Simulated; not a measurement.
**Bands of ScCuS$_{2}$**

```
Sc Cu S
1.0
     3.73330    0.00000    0.00000
    -1.86665    3.23313    0.00000
     0.00000    0.00000    6.09800
Sc Cu S
1 1 2
Direct
  0.00000 0.00000 0.00000
  0.33333 0.66667 0.41260
  0.33333 0.66667 0.77600
  0.66667 0.33333 0.25420
```

Atoms are numbered in the order listed.

The cell is COD entry 1527295, as deposited and not checked against the literature; nothing was relaxed.

Level of theory: DFT, PBE, all-electron LAPW, scalar-relativistic.

Sampling and basis: a Γ-centred 10×10×6 k mesh, Fermi–Dirac smearing of 0.05 eV, basis error target 1 meV/atom, no spin polarisation.

Points in fractions of the reciprocal vectors of this cell: Γ (0, 0, 0), M (0.5, 0, 0), K (0.333, 0.333, 0), A (0, 0, 0.5), L (0.5, 0, 0.5), H (0.333, 0.333, 0.5). The path joins them by straight lines in the order Γ–M–K–Γ–A–L–H–A–L; legs that retrace an earlier one aren't tabulated. Energies are in eV from the top of the valence band.

Problem. Metal or insulator at this level of theory?

Solution. An insulator or semiconductor: gap 0.87 eV, indirect from Γ to L (0.5, 0, 0.5).

Problem. Tabulate bands 28 to 35, counted from the lowest band of the run, along the path.

Solution. 
| k (1/Å) | point | band 28 | band 29 | band 30 | band 31 | band 32 | band 33 | band 34 | band 35 |
| --- | --- | --- | --- | --- | --- | --- | --- | --- | --- |
| 0.00 | Γ | -1.94 | -1.94 | -0.15 | 0.00 | 0.00 | 1.55 | 1.55 | 1.60 |
| 0.24 |  | -2.07 | -1.91 | -0.71 | -0.28 | -0.08 | 1.48 | 1.74 | 1.84 |
| 0.49 |  | -2.21 | -1.85 | -1.38 | -0.72 | -0.51 | 1.33 | 2.06 | 2.19 |
| 0.73 |  | -2.21 | -1.82 | -1.63 | -1.25 | -1.05 | 1.22 | 2.44 | 2.53 |
| 0.97 | M | -2.02 | -1.83 | -1.79 | -1.66 | -1.17 | 1.18 | 2.58 | 2.70 |
| 1.11 |  | -2.10 | -1.84 | -1.73 | -1.67 | -1.09 | 1.33 | 2.53 | 2.66 |
| 1.25 |  | -2.17 | -1.84 | -1.74 | -1.57 | -0.99 | 1.63 | 2.41 | 2.56 |
| 1.39 |  | -2.18 | -1.85 | -1.78 | -1.43 | -0.99 | 1.87 | 2.34 | 2.51 |
| 1.53 | K | -2.18 | -1.84 | -1.80 | -1.35 | -1.04 | 1.93 | 2.35 | 2.52 |
| 1.81 |  | -2.21 | -1.86 | -1.74 | -1.41 | -0.83 | 1.72 | 2.30 | 2.54 |
| 2.09 |  | -2.21 | -1.88 | -1.52 | -1.01 | -0.46 | 1.53 | 2.04 | 2.42 |
| 2.37 |  | -2.09 | -1.90 | -0.84 | -0.39 | -0.09 | 1.55 | 1.73 | 1.88 |
| 2.65 | Γ | -1.94 | -1.94 | -0.15 | 0.00 | 0.00 | 1.55 | 1.55 | 1.60 |
| 2.78 |  | -1.91 | -1.91 | -0.39 | -0.07 | -0.07 | 1.54 | 1.54 | 1.71 |
| 2.91 |  | -1.83 | -1.83 | -0.82 | -0.24 | -0.24 | 1.52 | 1.52 | 1.83 |
| 3.04 |  | -1.72 | -1.72 | -1.17 | -0.43 | -0.43 | 1.50 | 1.50 | 1.89 |
| 3.17 | A | -1.67 | -1.67 | -1.29 | -0.52 | -0.52 | 1.49 | 1.49 | 1.91 |
| 3.41 |  | -1.78 | -1.72 | -1.30 | -0.84 | -0.65 | 1.46 | 1.78 | 2.22 |
| 3.66 |  | -1.96 | -1.85 | -1.40 | -0.98 | -0.77 | 1.26 | 2.24 | 2.38 |
| 3.90 |  | -2.03 | -1.93 | -1.51 | -0.98 | -0.79 | 1.01 | 2.47 | 2.47 |
| 4.14 | L | -2.03 | -1.94 | -1.64 | -0.89 | -0.79 | 0.87 | 2.54 | 2.68 |
| 4.28 |  | -2.04 | -1.97 | -1.60 | -0.99 | -0.84 | 1.01 | 2.50 | 2.63 |
| 4.42 |  | -2.11 | -2.00 | -1.52 | -1.19 | -0.95 | 1.29 | 2.42 | 2.49 |
| 4.56 |  | -2.17 | -2.01 | -1.43 | -1.31 | -1.10 | 1.63 | 2.20 | 2.39 |
| 4.70 | H | -2.20 | -2.01 | -1.41 | -1.29 | -1.21 | 1.90 | 2.01 | 2.30 |
| 4.98 |  | -2.14 | -1.95 | -1.47 | -1.22 | -1.04 | 1.65 | 1.88 | 2.61 |
| 5.26 |  | -2.07 | -1.77 | -1.47 | -1.02 | -0.92 | 1.66 | 1.82 | 2.58 |
| 5.54 |  | -1.83 | -1.72 | -1.31 | -0.85 | -0.73 | 1.61 | 1.67 | 2.31 |
| 5.82 | A | -1.67 | -1.67 | -1.29 | -0.52 | -0.52 | 1.49 | 1.49 | 1.91 |

The run behind this (4 atoms in its input) took 2.4 min (wall time) on one thread (processor not recorded). The program was a development build.
